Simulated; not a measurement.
**Telling polymorphs of Al3BC3 apart by ²⁷Al**

The numbers come from a DFT calculation (r2SCAN, plane waves and PAW, scalar-relativistic, 500 eV cutoff). Q(²⁷Al) = 146.6 mb, I = 5/2. The cells come from the Materials Project (computed, not necessarily observed phases), with the atoms as given or relaxed (PBE, cell held). Calculated pressures reach 3 GPa in size in them. Spin–orbit coupling is left out.

(1) Rank the structures by their largest ²⁷Al |C_Q|, smallest first.
A. P6_3cm, 42 atoms in the cell run; Al sites: (1) 4 C at 2.00–2.05 Å. (2) 4 C at 2.02–2.08 Å. (3) 4 C at 1.97–2.23 Å; also 1 C at 2.82 Å. (4) 4 C at 1.98–2.11 Å; also 1 C at 2.95 Å.
B. P6_3/mmc, 14 atoms in the cell run; Al sites: (1) 3 C at 1.98 Å; also 2 C at 2.53 Å. (2) 4 C at 2.03–2.04 Å.

## Answers

(1) A (22.3 MHz), B (26.5 MHz).

Timing: of two timed runs behind this (inputs of 14 to 42 atoms), the shorter took 26 s of wall time and the longer 3.7 min, on one thread of Arm Neoverse V1 or Arm Neoverse V2. The hosts were shared, and the program was a development build.
